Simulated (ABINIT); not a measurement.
Runs of ABINIT 10.8.3 (patched build) on CaC2. Symmetry: I4/mmm, No. 139, tetragonal system. Conventional cell: a = 3.869 Å, b = 3.869 Å, c = 6.404 Å, α = 90.00°, β = 90.00°, γ = 90.00°. Ca (site symmetry 4/mmm) is surrounded by 10 C at 2.58 to 2.81 Å. C (site symmetry 4mm) is surrounded by 1 C at 1.25 Å. The cell comes from a database or a generator and needn't be the stable form of this composition.

```tsv
task	level	potentials or basis	cell	k mesh	cutoff (eV)	smearing	bands in the sums	broadening (eV)	scissor shift (eV)	tensor components	cutoff smearing ecutsm (Ha)	mesh quality	gap on the mesh (eV)	pressure (GPa)	largest force (eV/Å)
optical spectrum	PBEsol	PseudoDojo NC SR PBEsol v0.4.1 standard	as given	12 × 12 × 12	1007	fixed	21	0.15	0	[11, 33]	-	not flagged	-	-1.4	0.76
single point	LDA	PseudoDojo NC SR LDA v0.4.1 standard	as given	8 × 8 × 8	844	fermi-dirac 0.05 eV	-	-	-	-	-	not flagged	1.18	-	(a)
single point	PBEsol	PseudoDojo NC SR PBEsol v0.4.1 standard	as given	8 × 8 × 8	1116	fermi-dirac 0.05 eV	-	-	-	-	-	not flagged	1.21	-1.2	0.76
single point	PBEsol	PseudoDojo NC SR PBEsol v0.4.1 standard	as given	8 × 8 × 8	1007	fermi-dirac 0.05 eV	-	-	-	-	-	not flagged	1.21	-1.4	0.76
```

Alike in all rows: no spin polarisation.

Question: Estimate the missing entries.

Answer: (a) 0.34.

Caveats: spectra need much finer meshes, so this one isn't converged (some runs); independent-particle spectra lack excitons (some runs).

A k mesh can miss the band edges.

Cost: 4 timed runs behind this (inputs of 3 atoms) took 65 s to 7.1 min of wall time each, on one thread of various AMD EPYC, Arm Neoverse and Intel Xeon processors. Among them: LDA single point, 65 s; PBEsol single point (2 runs), 69 s to 4.4 min each. The times give a sense of scale, and aren't a controlled comparison. The hosts were shared with other jobs, which can slow a run.
